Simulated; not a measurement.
LaNiC2:

```xyz
4
Lattice="3.9968 0.0000 0.0000 0.0000 2.2694 3.0597 0.0000 -2.2694 3.0597" Properties=species:S:1:pos:R:3 pbc="T T T"
La    0.0000    0.0000    0.0033
Ni    1.9984    0.0000    3.7425
C     1.9984   -0.6792    1.8447
C     1.9984    0.6792    1.8447
```

The cell is a database's computed one.

Base run:

| Property | Result |
| --- | --- |
| Program | unnamed code |
| Functional | r2SCAN |
| Potentials or basis | built-in PAW |
| Cutoff | 500 eV (not typed: the program's choice for these potentials) |
| k mesh | 7 × 7 × 7 |
| Occupations | fermi-dirac, width 0.05 eV |
| Spin | collinear spin, ferromagnetic start |
| Starting moments | [0.0, 1.0, 0.0, 0.0] μB |

Its results: band gap on the k mesh none (metal or under the smearing width); pressure 0.1 GPa; net moment 0.00 μB per cell; largest force 0.121 eV/Å.

**Question.** The run is repeated on the same cell with these changes: functional from r2SCAN to BLYP; cutoff from 500 eV (not typed: the program's choice for these potentials) to 420 eV (not typed: the program's choice for these potentials). What comes out?

**Answer.** Band gap on the k mesh none (metal or under the smearing width); pressure 7.8 GPa; net moment 0.00 μB per cell; largest force 0.262 eV/Å.

Caveats: spin-orbit coupling is left out, which moves the levels of the heavy elements; the PAW data sets come from PBE, with cores solved anew for the run's functional, which leaves a small shift of forces and pressure; the starting moments weren't kept; the magnetic or orbital state may not be the lowest (some runs).

Wall times with 4 atoms in the input: BLYP band structure, 30 s on 2 threads of Intel Xeon Platinum 8175M (Skylake/Cascade Lake); r2SCAN band structure, 33 s on 2 threads of Intel Xeon 6975P-C (Granite Rapids). Launch command: `dft run input.yaml --threads 2 --pin off --max-ram 5632MiB --backend cpu --events-out ev --progress --plain --runs-dir out`. Each time covers all that its run computed. The hosts were shared, so the times are rough. The program was a development build.
